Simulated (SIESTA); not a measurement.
## GaAs: equation of state with LDA

The system is GaAs.

```xyz
2
Lattice="2.6751 0.0000 0.0000 0.0000 5.2695 0.0000 0.0000 0.0000 2.8221" Properties=species:S:1:pos:R:3 pbc="T T T"
As    0.0000    0.0000    0.0017
Ga    0.0000    2.6347    1.8326
```

Measurements of this composition are mostly on another form, of space group No. 216.

```json
{
 "Program": "SIESTA 5.4.2",
 "Task": "equation of state",
 "Functional": "LDA",
 "Potentials or basis": "PseudoDojo 0.4 standard (LDA files)",
 "Basis": "DZP (energy shift 0.003 Ry; two zetas on semicore shells)",
 "Grid cutoff": "800 Ry",
 "Energy shift": "0.003 Ry",
 "k mesh": "10 × 5 × 9",
 "Occupations": "fermi-dirac, width 0.05 eV",
 "Spin": "no spin polarisation"
}
```

```yaml
Equilibrium_volume: "18.60 Å³/atom (rough: see the caveat)"
Bulk_modulus_at_fixed_shape_and_positions: 75 GPa (rough)
```

Energy against volume, from the lowest point:
```tsv
volume (Å³/atom)	energy (meV/atom)
18.697	0.00
19.095	2.74
19.493	9.00
19.890	18.26
20.288	30.17
20.686	44.48
21.084	60.91
```

All runs of the series together: 11 min on 1 thread of Arm Neoverse V1, with other jobs on the host.

Caveat: the minimum lies near or beyond the end of the volumes run; the cell was scaled at fixed shape and fractional positions, which overstates the stiffness of a crystal with free parameters, most of all of layers and chains; the basis of atomic orbitals isn't converged, which shifts pressures, moduli and gaps.
